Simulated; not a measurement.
Electric field gradients in BaTiO3

The cell is a structure deposited in the COD, atoms as given.

```cif
data_structure
_symmetry_space_group_name_H-M 'P 1'
_symmetry_Int_Tables_number 1
_cell_length_a 4.0041
_cell_length_b 4.0041
_cell_length_c 4.0041
_cell_angle_alpha 89.852
_cell_angle_beta 89.852
_cell_angle_gamma 89.852
_cell_volume 64.20
loop_
_atom_site_label
_atom_site_type_symbol
_atom_site_fract_x
_atom_site_fract_y
_atom_site_fract_z
_atom_site_occupancy
Ba1 Ba 0.00000 0.00000 0.00000 1
Ti2 Ti 0.48600 0.48600 0.48600 1
O3 O 0.50840 0.50840 0.01850 1
O4 O 0.01850 0.50840 0.50840 1
O5 O 0.50840 0.01850 0.50840 1
```

Atom numbers follow the list; atoms alike are taken as one site, whose name carries the number of the first.

All values are calculated (DFT, PBE, plane waves and PAW, scalar-relativistic, 420 eV cutoff, Γ-centred 8×8×8 k-points, Fermi–Dirac smearing 0.02 eV), not measured.

Conventions: |V_zz| ≥ |V_yy| ≥ |V_xx|, η = (V_xx − V_yy)/V_zz, C_Q = eQV_zz/h.

¹³⁵Ba: I = 3/2, Q = 153.0 mb; ⁴⁹Ti: I = 7/2, Q = 247.0 mb; ¹⁷O: I = 5/2, Q = -25.58 mb. Quadrupole moments are those of Pyykkö's year-2017 table.

```
site  atoms (order as listed)                                                first shell  V_zz (10²¹ V/m²)     η  C_Q (MHz)
  Ba                        1                                        12 O at 2.79–2.88 Å              0.35  0.00       1.29
  Ti                        2                                         6 O at 1.88–2.14 Å              1.06  0.00       6.35
   O                  3, 4, 5  2 Ti at 1.88–2.14 Å, angle 173°; also 4 Ba at 2.79–2.88 Å              2.13  0.04      -1.31
```

An axis of threefold or higher order runs through Ba and Ti, so V_zz lies along it and η is zero. At O V_zz points along the line of its two bonds (within 3°).

At this cell the PBE pressure is 5 GPa, so with PBE the cell would grow if it were relaxed. Without spin–orbit coupling (the program notes it for Ba) the gradients can shift by some per cent, and by up to a factor of two, as the program warns.

The run behind this (5 atoms in its input) took 14 s (wall time) on one thread of Intel Xeon Platinum 8488C (Sapphire Rapids), with a peak memory of 0.53 GiB. Launch command: `dft run input.yaml --threads 1 --pin off --max-ram 3072MiB --backend cpu --events-out ev --progress --plain --runs-dir out`. The host was shared, so the time is rough. The program was a development build.
